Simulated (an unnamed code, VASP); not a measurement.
## HBr in VASP and in the unnamed code

INCAR

```
SYSTEM = HBr
  ALGO = Normal
  EDIFF = 1E-6
  ENCUT = 520
  GGA = PE
  ISIF = 2
  ISMEAR = 0
  IVDW = 12
  LASPH = .TRUE.
  LCHARG = .FALSE.
  LREAL = .FALSE.
  LWAVE = .FALSE.
  NBANDS = 16
  NELM = 100
  PREC = Accurate
  SIGMA = 0.05
```

KPOINTS

```
k-points
0
G
  6 6 4
  0 0 0
```

Contents of POSCAR:

```
HBr
1.0
    3.0600000000     -2.7200000000      0.0000000000
    3.0600000000      2.7200000000      0.0000000000
    0.0000000000      0.0000000000      5.6140000000
H Br
2 2
Direct
    0.9250000000      0.0750000000      0.8210000000
    0.0750000000      0.9250000000      0.3210000000
    0.6397058824      0.3602941176     -0.1068756680
    0.2500000000      0.7500000000      0.5000000000
```

Input for the unnamed code:

```yaml
crystal:
  lattice:
    - [3.06, -2.72, 0.0]
    - [3.06, 2.72, 0.0]
    - [0.0, 0.0, 5.614]
  atoms:
    - { symbol: H, position: [0.925, 0.075, 0.821] }
    - { symbol: H, position: [0.075, 0.925, 0.321] }
    - { symbol: Br, position: [0.6397058824, 0.3602941176, -0.106875668] }
    - { symbol: Br, position: [0.25, 0.75, 0.5] }
basis:
  ecutwfc: 420
kpoints:
  mp_grid: { grid: [6, 6, 4] }
hamiltonian:
  xc: pbe
  dispersion: d3bj
scf:
  occupations: { method: gaussian, width: 0.05 }
output:
  forces: true
  stress: true
  eigenvalues: true
```

Alike in both runs: task single point; functional PBE; dispersion D3(BJ); k mesh 6 × 6 × 4; occupations gaussian, width 0.05 eV; no spin polarisation.

|  | VASP | unnamed code |
| --- | --- | --- |
| version | VASP 6.6.1 | unnamed code |
| potentials or method | VASP PAW PBE potentials, release 64 (H, Br) | scalar-relativistic, plane waves, PAW |
| plane-wave cutoff (eV) | 520 | 420 |
| valence electrons in the cell | 16 | 16 |

VASP gave:

- gap on the k mesh at the Fermi level (eV): 3.69
- least direct gap on the mesh (eV): 3.69
- pressure (GPa): 0.0
- largest component of the traceless stress (GPa): 4.64
- rms of the force components (eV/Å): 1.096

Question: Estimate the unnamed code's values.

Answer: gap on the k mesh at the Fermi level (eV): 3.69; least direct gap on the mesh (eV): 3.69; pressure (GPa): 0.1; largest component of the traceless stress (GPa): 4.62; rms of the force components (eV/Å): 1.093.

Atom by atom the forces differ by 0.008 eV/Å (rms over components).

Caveats: forces of over 1 eV/Å show positions far from the minimum, so gaps and moduli don't describe the material at rest. A k mesh can miss the band edges.
